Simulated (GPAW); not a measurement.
K:

```
K
1.0
    10.07961    0.00000    0.00000
     0.00000   10.07961    0.00000
     0.00000    0.00000    4.32460
K
1
Cartesian
  0.0000 0.0000 0.0000
```

This isn't the form of K at room conditions, which is bcc.

```yaml
Program: GPAW 26.7.0
Task: single point
Functional: PBE
Potentials_or_basis: GPAW PAW data sets (gpaw-data 1.2.1)
Cutoff: 600 eV
Basis: pw
k_mesh: 3 × 3 × 6
Occupations: fermi-dirac, width 0.05 eV
Spin: no spin polarisation
```

On this cell: pressure 0.0 GPa; band gap on the k mesh none (metal or under the smearing width).

The same run follows on a disturbed copy (cell strained at random at fixed volume):

```
K
1.0
    10.28796    0.03616   -0.03631
     0.03616    9.82719   -0.07010
    -0.01558   -0.03008    4.34617
K
1
Direct
  0.00350 0.00029 0.00181
```

Q: What changes?

A: The energy (extrapolated to zero smearing) moves by +0.3 meV/atom; pressure 0.0 GPa; band gap on the k mesh none (metal or under the smearing width).

Of two timed runs behind this (PBE single point), the shorter took 26 s of wall time and the longer 53 s, on one thread of Arm Neoverse V1. The hosts were shared, so the times are rough.
